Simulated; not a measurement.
CaAsH₅O₆ — O-17 NMR of the central transition

Cell: a computed structure from the Materials Project (it need not be an observed phase), taken as it stands.

Space group Cc (No. 9); a = 6.7076, b = 15.4369, c = 6.0683 Å, β = 121.00°.

| site | Wyckoff | site symmetry | x | y | z |
| --- | --- | --- | --- | --- | --- |
| Ca | 4a | 1 | 0.4918 | 0.6724 | 0.2530 |
| H3 | 4a | 1 | 0.2024 | 0.1672 | 0.8516 |
| H5 | 4a | 1 | 0.7450 | 0.0103 | 0.9042 |
| H7 | 4a | 1 | 0.7569 | 0.0858 | 0.7331 |
| H9 | 4a | 1 | 0.2245 | 0.9899 | 0.4828 |
| H11 | 4a | 1 | 0.3888 | 0.0669 | 0.6412 |
| As | 4a | 1 | 0.5124 | 0.1755 | 0.2695 |
| O15 | 4a | 1 | 0.2325 | 0.0537 | 0.4961 |
| O16 | 4a | 1 | 0.7473 | 0.9253 | 0.3896 |
| O19 | 4a | 1 | 0.2649 | 0.1254 | 0.0033 |
| O21 | 4a | 1 | 0.3980 | 0.2215 | 0.4342 |
| O23 | 4a | 1 | 0.7263 | 0.1008 | 0.4283 |
| O25 | 4a | 1 | 0.6247 | 0.2506 | 0.1515 |

One atom of each set is listed; the run and its k-mesh use a cell of 26 atoms with edges of 8.42, 8.42, 6.07 Å.

Method: Kohn–Sham DFT, PBE, plane waves and PAW, scalar-relativistic, 420 eV cutoff, Γ-centred 5×5×5 k-points, Fermi–Dirac smearing 0.02 eV.

O-17 has I = 5/2 and Q = -25.58 mb (Pyykkö 2018); at 16.4 T its Larmor frequency is ν₀ = 94.7 MHz. Only the quadrupole interaction is simulated: positions count from each site's isotropic chemical shift, and shift anisotropy, dipolar and J coupling are left out.

Q: Simulate the second-order pattern (static powder, Gaussian broadening 1 kHz) of site O15 (2 H at 0.98–0.99 Å, angle 106°; also 1 Ca at 2.38 Å).

A: The calculation gives C_Q = 9.04 MHz and η = 0.74, so ν_Q = 1.36 MHz and the centre of gravity lies at -64.6 ppm (-6.12 kHz).

```tsv
offset (kHz)	height
-32.96	0
-31.65	0
-30.35	9
-29.04	30
-27.73	32
-26.42	33
-25.12	34
-23.81	35
-22.50	36
-21.19	38
-19.89	39
-18.58	40
-17.27	42
-15.96	44
-14.66	46
-13.35	48
-12.04	51
-10.73	54
-9.43	58
-8.12	64
-6.81	71
-5.51	86
-4.20	100
-2.89	84
-1.58	79
-0.28	78
1.03	81
2.34	82
3.65	98
4.95	79
6.26	44
7.57	37
8.88	34
10.18	32
11.49	31
12.80	29
14.11	27
15.41	8
16.72	0
18.03	0
```

At O15 V_zz stands upright on the plane of its two bonds (within 1°).

The largest force is 0.4 eV/Å, so the atoms aren't at the calculated equilibrium and relaxing them would move these values.

Time and hardware: the run behind this (26 atoms in its input) took 3 min of wall time on one thread of Arm Neoverse V1. The command was `dft run input.yaml --threads 1 --pin off --max-ram 2560MiB --backend cpu --events-out ev --progress --plain --runs-dir out`. The host was shared, and the program was a development build.
